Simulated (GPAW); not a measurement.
Input of a GPAW 26.7.0 run:

File run.py:

```python
from ase.filters import FrechetCellFilter
from ase.io import read, write
from ase.optimize import BFGS
from ase.units import GPa
from gpaw import GPAW, PW, setup_paths

setup_paths.insert(0, '.')

atoms = read('Ca.xyz')

calc = GPAW(mode=PW(600),
            xc='PBEsol',
            kpts={'size': (8, 8, 8), 'gamma': True},
            occupations={'name': 'fermi-dirac', 'width': 0.05},
            nbands=12,
            convergence={'density': 1e-05, 'forces': 0.0001},
            maxiter=150,
            txt='gpaw.txt')
atoms.calc = calc
opt = BFGS(FrechetCellFilter(atoms, scalar_pressure=2 * GPa), trajectory='relax.traj', logfile='-')
done = opt.run(fmax=0.02, steps=60)
calc.write('gs.gpw')
write('result.traj', atoms)
print('Converged:', done)
print('Cell:', atoms.cell.cellpar().round(4))
print('Volume:', round(atoms.get_volume(), 4))
print(atoms.get_scaled_positions().round(5))
```

Contents of Ca.xyz:

```xyz
1
Lattice="-2.2400000000 2.2400000000 2.2400000000 2.2400000000 -2.2400000000 2.2400000000 2.2400000000 2.2400000000 -2.2400000000" Properties=species:S:1:pos:R:3 pbc="T T T"
Ca     0.0000000000      0.0000000000      0.0000000000
```

Potentials or basis: PAW data sets generated in the run's folder for this functional, pw.

The run is started by

```console
$ gpaw-setup -f PBEsol Ca
$ OMP_NUM_THREADS=1 python run.py
```

Question: What does it give for the relaxed volume?

Answer: 36.68 Å³/atom.

Question: What does it give for the band gap on the k mesh?

Answer: None (metal or under the smearing width).

Final structure:
```
Ca
1.0
    -2.09313    2.09313    2.09313
     2.09313   -2.09313    2.09313
     2.09313    2.09313   -2.09313
Ca
1
Direct
  0.00000 0.00000 0.00000
```

Caveat: the real-space grid changes only in steps as the cell moves; the volume moved by over 15 % at a fixed basis, so the end points are rough.

The PBEsol cell relaxation behind this took 39 s (wall time) on one thread of AMD EPYC 7R43 (Zen 3). The host was shared with other jobs.
